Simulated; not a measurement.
Clean, relaxed (111) surface of Hf, space group Fm-3m (No. 225) (top face towards +c; atoms held fixed, by place in the list: 1):

```xyz
3
Lattice="3.1241 0.0000 0.0000 -1.5620 2.7055 0.0000 0.0000 0.0000 22.1016" Properties=species:S:1:pos:R:3 pbc="T T T"
Hf    1.5620    0.9018    8.5000
Hf    0.0000    1.8037   10.9210
Hf    0.0000    0.0000   13.3423
```

The calculation used DFT PBEsol, scalar-relativistic, plane waves, PAW. Settings: cutoff 420 eV, Γ-centred mesh 9×9×1 on the computed 3-atom cell, Gaussian smearing of 0.10 eV; no spin polarisation. The cell repeats along c with a dipole correction in the vacuum.

O (atom) is put at the hollow (Hf-Hf-Hf) at (0.33, 0.67) site, one adsorbate per 8.5 Å², and relaxed. The adsorption energy is E(slab + adsorbate) − E(slab) − E(free adsorbate, spin-polarised where open-shell). Heights count from the highest slab atom after relaxation. Bonded neighbours lie within 1.25 times the sum of covalent radii (1.35 for H) and, on that scale, within 12 % of the closest. With the adsorbate the cell is lengthened along c to keep the vacuum.

Task: How strongly does it bind, and where does its anchoring atom end?

Result: -8.67 eV; at (0.33, 0.67), 3 bonded neighbours (Hf).

Task: How high does its anchoring atom sit over the highest slab atom, and what is the shortest contact with the surface?

Result: 0.95 Å; O–Hf 2.04 Å.

Task: The clean face has a work function of 4.66 eV. How does the adsorbate change it?

Result: By -0.43 eV.

Each end is the local minimum or symmetric point that its start leads to. This isn't the usual crystal structure of Hf. The slab is only 5.1 Å thick, so the energies aren't converged with thickness.

The adsorbed runs have no spin polarisation, so weakly bound open-shell ends lie too high.

Wall time of the runs, where recorded: PBEsol cell relaxation, 14 s on one thread of Arm Neoverse V1; PBEsol relaxation (4 runs, 3 to 4 atoms), 37 s to 4.2 min each on one thread (processor not recorded); PBEsol single point, 2.3 min on 4 threads (processor not recorded). This isn't a like-for-like benchmark. Some hosts were shared, so the times are rough. The program was a development build.
